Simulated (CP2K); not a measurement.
Cu3N under changes of volume

One of the cells (13.794 Å³/atom); the others are scaled copies at fixed shape and fractional positions:

```
Cu N
1.0
     3.80700    0.00000    0.00000
     0.00000    3.80700    0.00000
     0.00000    0.00000    3.80700
Cu N
3 1
Cartesian
  0.0000 0.0000 1.9035
  0.0000 1.9035 0.0000
  1.9035 0.0000 0.0000
  0.0000 0.0000 0.0000
```

| Quantity | Value |
| --- | --- |
| Program | CP2K 2026.2 |
| Functional | PBE |
| Potentials or basis | POTENTIAL_UZH Cu GTH-PBE-q11, N GTH-PBE-q5; TZVP-MOLOPT-PBE-GTH basis |
| Density cutoff | 6123 eV |
| k mesh | 7 × 7 × 7 |
| Occupations | fermi-dirac, width 0.05 eV |
| Spin | no spin polarisation |

```csv
volume (Å³/atom),energy over the lowest point (meV/atom),pressure (GPa),gap on the mesh (eV)
12.966,47.09,13.1,0.92
13.242,?,?,?
13.518,12.68,6.4,0.98
13.794,4.05,3.6,1.01
14.070,0.00,1.1,1.04
14.346,0.04,-1.1,1.07
14.622,3.75,-3.1,1.08
```

Question: What does the run at 13.242 Å³/atom give?

Answer: Energy over the lowest point 27.54 meV/atom; pressure 9.6 GPa; gap on the mesh 0.95 eV.

Worked out: A Birch-Murnaghan fit of order 3 (a polynomial in V^(-2/3)) to the other rows has its minimum at 14.20 Å³/atom with B0 = V·E''(V) = 115 GPa and B' = 6.1. It gives 26.81 meV/atom at 13.242 Å³/atom, against the run's 27.54, and -dE/dV = 9.9 GPa, against 9.6. A parabola through the other rows of the gap, of slope 1.56 eV per unit of ln V there, gives 0.95 eV, against the run's 0.95.

Energies are extrapolated to zero smearing.

Caveats: an odd mesh through Γ misses points on the zone boundary, where band edges often lie; the basis of atomic orbitals isn't converged, which shifts pressures, moduli and gaps.

Time and hardware: 7 timed runs behind this (PBE single point; inputs of 4 atoms) needed 2.1 to 3.5 min of wall time each (median 2.2 min), on one thread of Arm Neoverse V1. Launch command: `OMP_NUM_THREADS=1 cp2k.psmp -i cu3n_eos.inp -o cu3n_eos.out`. The hosts were shared, so the times are rough.
